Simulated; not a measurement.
This session for a relaxation of cell and ions of AsP, space group R3m with the program through its Python package holds a mistake.

Input file `asp.cif`:
```cif
data_AsP
_cell_length_a 3.948564
_cell_length_b 3.948564
_cell_length_c 3.948564
_cell_angle_alpha 55.63526
_cell_angle_beta 55.63526
_cell_angle_gamma 55.63526
_symmetry_space_group_name_H-M 'P 1'
_symmetry_Int_Tables_number 1
loop_
_symmetry_equiv_pos_as_xyz
'x, y, z'
loop_
_atom_site_label
_atom_site_type_symbol
_atom_site_fract_x
_atom_site_fract_y
_atom_site_fract_z
P1 P    0.772523    0.772523    0.772523
As2 As    0.227477    0.227477    0.227477
```

The cells in order, each with its output:

```python
import warnings

import dft
from ase.io import read
import matplotlib.pyplot as plt
import numpy as np
```

```python
config = {
    "kgrid": (6, 6, 6),
    "occupations": "fixed",
    "force_tol": 0.02,
}
```

```python
def edges_and_angles(cell):
    cell = np.asarray(cell)
    a, b, c = np.linalg.norm(cell, axis=1)
    cosines = cell[1] @ cell[2] / (b * c), cell[0] @ cell[2] / (a * c), cell[0] @ cell[1] / (a * b)
    return (a, b, c, *np.degrees(np.arccos(cosines)))
```

```python
warnings.simplefilter("ignore", dft.DeckWarning)
```

```python
atoms = read("asp.cif")
cell = dft.Crystal.from_ase(atoms)
```

```python
len(cell.resolved().sites)
```

    2

```python
# edges free, angles fixed
model = (
    cell.calculation()
    .functional(dft.Functional.PBESOL)
    .basis(31 * dft.Ry)
    .kpoints(*config["kgrid"])
    .occupations(config["occupations"])
    .relax(force_tolerance=config["force_tol"], fix_cell=["angles"])
    .stress()
)
steps = []


def collect(event):
    if event["event"] == "relax_step":
        steps.append(event["data"])


result = model.session().plan().execute(on_event=collect)
report = result.report
```

    RunWarning: iter 1: σ=0 fill of 10 bands saw a band overlap (occupied 9.9295 eV > unoccupied 9.5266 eV) — on an unconverged iterate often a transient of an unconverged empty band; one that stands at [...]
    RunWarning: the bands overlap at the fill by count (10 filled at each k-point of a channel): the highest filled level, 10.718422 eV at k-index 14, stands 0.5274 eV over the lowest empty one, [...]

```python
report["kpoints_frac"][:4]
```

    [[0.0, 0.0, 0.0], [0.0, 0.0, 0.16666666666666666], [0.0, 0.0, 0.3333333333333333], [0.0, 0.0, -0.5]]

```python
print("step   energy (eV)     max comp. (eV/A)   P (GPa)  SCF")
for s in steps:
    print(f"{s['step']:4d} {s['lagrangian_ev']:15.5f} {s['allowed_force_max_ev_ang']:12.4f} {s['pressure_gpa']:10.3f} {s['n_scf']:5d}")
```

    step   energy (eV)     max comp. (eV/A)   P (GPa)  SCF
       1     -5552.99504       0.1358     -3.301     6
       2     -5553.00970       0.1069      0.494     5
       3     -5553.01197       0.0293     -0.107     5
       4     -5553.01204       0.0035     -0.024     4
       5     -5553.01182       0.0035     -0.031     5

```python
first, last = steps[0], steps[-1]
symbols = [site.symbol for site in result.lattice.sites]
print(f"energy gained {first['lagrangian_ev'] - last['lagrangian_ev']:.4f} eV in {len(steps) - 1} steps")
for label, vectors in (("before", first["cell_ang"]), ("after", result.lattice.cell_ang)):
    print(label, "a b c (A) {:.4f} {:.4f} {:.4f}  angles {:.2f} {:.2f} {:.2f}".format(*edges_and_angles(vectors)), f" V = {abs(np.linalg.det(vectors)):.3f} A^3")
print("final stress xx yy zz (GPa, compression positive):", np.round(np.diag(report["stress_gpa"]), 3) + 0.0)

fig, (top, bottom) = plt.subplots(2, 1, sharex=True, figsize=(4.5, 4))
top.plot([s["lagrangian_ev"] - last["lagrangian_ev"] for s in steps], "o-")
top.set_ylabel("E - E(final) (eV)")
bottom.semilogy([max(s["allowed_force_max_ev_ang"], 1e-6) for s in steps], "s-")
bottom.set(xlabel="step", ylabel="largest force (eV/A)")
fig.tight_layout()
fig.savefig("relax.png", dpi=100)
```

    energy gained 0.0168 eV in 4 steps
    before a b c (A) 3.9486 3.9486 3.9486  angles 55.64 55.64 55.64  V = 39.122 A^3
    after a b c (A) 3.8917 3.8917 3.8917  angles 55.64 55.64 55.64  V = 37.457 A^3
    final stress xx yy zz (GPa, compression positive): [-0.401  0.102  0.205]

```python
print("relaxed fractional positions")
for site in result.lattice.sites:
    print(f"  {site.symbol:2s}", " ".join(f"{v % 1:8.5f}" for v in np.round(site.position_frac, 5)))
```

    relaxed fractional positions
      P   0.77190  0.77190  0.77190
      As  0.22810  0.22810  0.22810

```python
print(f"free energy      {report['free_energy_ev']:.5f} eV")
print(f"per atom         {report['free_energy_ev'] / len(result.lattice.sites):.5f} eV")
print(f"SCF iterations   {report['n_iterations']}  (converged: {report['converged']})")

# principal values and the von Mises stress of the deviator
principal = np.linalg.eigvalsh(np.array(report["stress_gpa"]))
mises = np.sqrt(0.5 * sum((principal[i] - principal[i - 1]) ** 2 for i in range(3)))
print("principal stresses (GPa, compression positive):", np.round(principal, 3))
print(f"mean {principal.mean():.3f} GPa, von Mises {mises:.3f} GPa, PV = {principal.mean() * report['setup']['cell_volume_ang3'] / 160.21766:.4f} eV")
```

    free energy      -5553.01182 eV
    per atom         -2776.50591 eV
    SCF iterations   5  (converged: True)
    principal stresses (GPa, compression positive): [-0.687  0.297  0.297]
    mean -0.031 GPa, von Mises 0.984 GPa, PV = -0.0073 eV

No error stopped it. What is wrong with the input all the same?

The fault: fixed occupations, though the bands overlap at this level of theory. The change:

```diff
--- before
+++ after
@@
     "kgrid": (6, 6, 6),
-    "occupations": "fixed",
+    "occupations": "fermi_dirac",
+    "width_ev": 0.1,
     "force_tol": 0.02,
@@
     .kpoints(*config["kgrid"])
-    .occupations(config["occupations"])
+    .occupations(config["occupations"], width=config["width_ev"])
     .relax(force_tolerance=config["force_tol"], fix_cell=["angles"])
```

Notebook, run cell by cell (the value of a cell's last expression is shown):

(earlier cells as before)

**Cell 2**
```python
config = {
    "kgrid": (6, 6, 6),
    "occupations": "fermi_dirac",
    "width_ev": 0.1,
    "force_tol": 0.02,
}
```

**Cell 3**
```python
def edges_and_angles(cell):
    cell = np.asarray(cell)
    a, b, c = np.linalg.norm(cell, axis=1)
    cosines = cell[1] @ cell[2] / (b * c), cell[0] @ cell[2] / (a * c), cell[0] @ cell[1] / (a * b)
    return (a, b, c, *np.degrees(np.arccos(cosines)))
```

**Cell 4**
```python
warnings.simplefilter("ignore", dft.DeckWarning)
```

**Cell 5**
```python
atoms = read("asp.cif")
cell = dft.Crystal.from_ase(atoms)
```

**Cell 6**
```python
len(cell.resolved().sites)
```
Output:
```text
2
```

**Cell 7**
```python
# edges free, angles fixed
model = (
    cell.calculation()
    .functional(dft.Functional.PBESOL)
    .basis(31 * dft.Ry)
    .kpoints(*config["kgrid"])
    .occupations(config["occupations"], width=config["width_ev"])
    .relax(force_tolerance=config["force_tol"], fix_cell=["angles"])
    .stress()
)
steps = []


def collect(event):
    if event["event"] == "relax_step":
        steps.append(event["data"])


result = model.session().plan().execute(on_event=collect)
report = result.report
```

**Cell 8**
```python
report["kpoints_frac"][:4]
```
Output:
```text
[[0.0, 0.0, 0.0], [0.0, 0.0, 0.16666666666666666], [0.0, 0.0, 0.3333333333333333], [0.0, 0.0, -0.5]]
```

**Cell 9**
```python
print("step   energy (eV)     max comp. (eV/A)   P (GPa)  SCF")
for s in steps:
    print(f"{s['step']:4d} {s['lagrangian_ev']:15.5f} {s['allowed_force_max_ev_ang']:12.4f} {s['pressure_gpa']:10.3f} {s['n_scf']:5d}")
```
Output:
```text
step   energy (eV)     max comp. (eV/A)   P (GPa)  SCF
   1     -5553.01047       0.1188     -3.716     6
   2     -5553.03153       0.1287      0.496     6
   3     -5553.03431       0.0198     -0.186     6
   4     -5553.03437       0.0027     -0.028     6
   5     -5553.03409       0.0027     -0.037     6
```

**Cell 10**
```python
first, last = steps[0], steps[-1]
symbols = [site.symbol for site in result.lattice.sites]
print(f"energy gained {first['lagrangian_ev'] - last['lagrangian_ev']:.4f} eV in {len(steps) - 1} steps")
for label, vectors in (("before", first["cell_ang"]), ("after", result.lattice.cell_ang)):
    print(label, "a b c (A) {:.4f} {:.4f} {:.4f}  angles {:.2f} {:.2f} {:.2f}".format(*edges_and_angles(vectors)), f" V = {abs(np.linalg.det(vectors)):.3f} A^3")
print("final stress xx yy zz (GPa, compression positive):", np.round(np.diag(report["stress_gpa"]), 3) + 0.0)

fig, (top, bottom) = plt.subplots(2, 1, sharex=True, figsize=(4.5, 4))
top.plot([s["lagrangian_ev"] - last["lagrangian_ev"] for s in steps], "o-")
top.set_ylabel("E - E(final) (eV)")
bottom.semilogy([max(s["allowed_force_max_ev_ang"], 1e-6) for s in steps], "s-")
bottom.set(xlabel="step", ylabel="largest force (eV/A)")
fig.tight_layout()
fig.savefig("relax.png", dpi=100)
```
Output:
```text
energy gained 0.0236 eV in 4 steps
before a b c (A) 3.9486 3.9486 3.9486  angles 55.64 55.64 55.64  V = 39.122 A^3
after a b c (A) 3.8776 3.8776 3.8776  angles 55.64 55.64 55.64  V = 37.050 A^3
final stress xx yy zz (GPa, compression positive): [-0.327  0.068  0.148]
```

**Cell 11**
```python
print("relaxed fractional positions")
for site in result.lattice.sites:
    print(f"  {site.symbol:2s}", " ".join(f"{v % 1:8.5f}" for v in np.round(site.position_frac, 5)))
```
Output:
```text
relaxed fractional positions
  P   0.77128  0.77128  0.77128
  As  0.22872  0.22872  0.22872
```

**Cell 12**
```python
print(f"free energy      {report['free_energy_ev']:.5f} eV")
print(f"per atom         {report['free_energy_ev'] / len(result.lattice.sites):.5f} eV")
print(f"SCF iterations   {report['n_iterations']}  (converged: {report['converged']})")

# principal values and the von Mises stress of the deviator
principal = np.linalg.eigvalsh(np.array(report["stress_gpa"]))
mises = np.sqrt(0.5 * sum((principal[i] - principal[i - 1]) ** 2 for i in range(3)))
print("principal stresses (GPa, compression positive):", np.round(principal, 3))
print(f"mean {principal.mean():.3f} GPa, von Mises {mises:.3f} GPa, PV = {principal.mean() * report['setup']['cell_volume_ang3'] / 160.21766:.4f} eV")
```
Output:
```text
free energy      -5553.03409 eV
per atom         -2776.51705 eV
SCF iterations   6  (converged: True)
principal stresses (GPa, compression positive): [-0.551  0.22   0.22 ]
mean -0.037 GPa, von Mises 0.771 GPa, PV = -0.0086 eV
```

Caveats:
- Total energies depend on the potentials; only differences at equal settings carry meaning.
- For a metal this k-point mesh is coarse: on a finer one energies can move by several to tens of meV an atom and pressures by half a GPa or more, differences at one mesh by less.
- Energies along a relaxation are free energies. Rows at an unchanged volume are solved on a plane-wave basis chosen afresh for that cell, so the energy can jump there; the script counts such rows among its steps.
- Edges and angles are those of the cell as typed, here a primitive one, not of the conventional cell.
- This cell is a computed structure, which may not be the phase found in nature.
- Wall time of the script: 11 s on 1 thread of Arm Neoverse V1, on a shared host, peak memory 0.46 GiB.
